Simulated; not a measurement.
# Al2O3: the cost of one run

Program: an electronic-structure code. Level of theory: DFT LDA, scalar-relativistic, plane waves, PAW. These are calculated values, not measurements.

1 further run of the same task is left out (set aside as unsound or not needed). Runs told in other sessions of the task aren't counted.

## Step 1: The structure to begin with

It takes space group R-3 (No. 148, trigonal). The conventional cell has a = 4.771 Å, b = 4.771 Å, c = 13.293 Å, α = 90.00°, β = 90.00°, γ = 120.00°. Around Al (site symmetry -3) lie 6 O at 1.90 Å. Around Al (site symmetry 3) lie 6 O at 1.82 to 1.99 Å. Around O (site symmetry 1) lie 4 Al at 1.82 to 1.99 Å.

As a file:

```xyz
10
Lattice="2.3857 1.3774 4.4309 -2.3857 1.3774 4.4309 0.0000 -2.7547 4.4309" Properties=species:S:1:pos:R:3 pbc="T T T"
Al    0.0000    0.0000    0.0000
Al    0.0000    0.0000    6.6464
Al    0.0000    0.0000    9.2207
Al    0.0000    0.0000    4.0720
O     0.6843   -1.2913    5.4281
O     1.4604   -0.0530    7.8646
O    -0.7761   -1.2383    7.8646
O     0.7761    1.2383    5.4281
O    -1.4604    0.0530    5.4281
O    -0.6843    1.2913    7.8646
```

It goes back to an entry of the Materials Project, which need not be the stable form.

It is the result of an earlier relaxation at this level (volume 8.74 Å³/atom; gap on the mesh: 6.18 eV).

## Step 2: The reference cell

The reference gives a free energy of -5399.0363 eV, pressure -0.01 GPa, largest force 0.001 eV/Å and gap on the mesh 6.18 eV. It was computed beforehand with the settings of the runs below.

## Step 3: The scan: moving one atom along a line

Atom 5 (O) is moved by x along the Cartesian unit vector (0.000, 0.000, 1.000); the cell and all other atoms stay fixed. Forces below are components along that vector, summed over the moved atoms. In a periodic cell its images move with it.

## Step 4: x = -0.200 Å

The input, input.yaml:

```yaml
crystal:
  lattice:
    - [2.3856645402, 1.3773640645, 4.430900168]
    - [-2.3856645402, 1.3773640645, 4.430900168]
    - [0.0, -2.754728129, 4.430900168]
  atoms:
    - { symbol: Al, position: [0.0, 0.0, 0.0] }
    - { symbol: Al, position: [0.5, 0.5, 0.5] }
    - { symbol: Al, position: [0.6936681845, 0.6936681845, 0.6936681845] }
    - { symbol: Al, position: [0.3063318155, 0.3063318155, 0.3063318155] }
    - { symbol: O, position: [0.3804729369, 0.0936370521, 0.7058080588] }
    - { symbol: O, position: [0.8913170962, 0.2791460895, 0.6044812114] }
    - { symbol: O, position: [0.2791460895, 0.6044812114, 0.8913170962] }
    - { symbol: O, position: [0.7208539105, 0.3955187886, 0.1086829038] }
    - { symbol: O, position: [0.1086829038, 0.7208539105, 0.3955187886] }
    - { symbol: O, position: [0.6044812114, 0.8913170962, 0.2791460895] }
basis:
  ecutwfc: 420
kpoints:
  mp_grid: { grid: [6, 6, 6] }
hamiltonian:
  xc: lda
scf:
  occupations: { method: gaussian, width: 0.05 }
output:
  forces: true
  stress: true
  eigenvalues: true
```

Started as:

```
$ dft run input.yaml --threads 2 --pin off --max-ram 5120MiB --backend cpu --events-out ev --progress --plain --runs-dir out
```

**Question.** How long does this run take on 2 threads of AMD EPYC 7R43 (Zen 3), shared host, and how much memory does it need?

About 13 s, with a peak of 0.53 GiB.
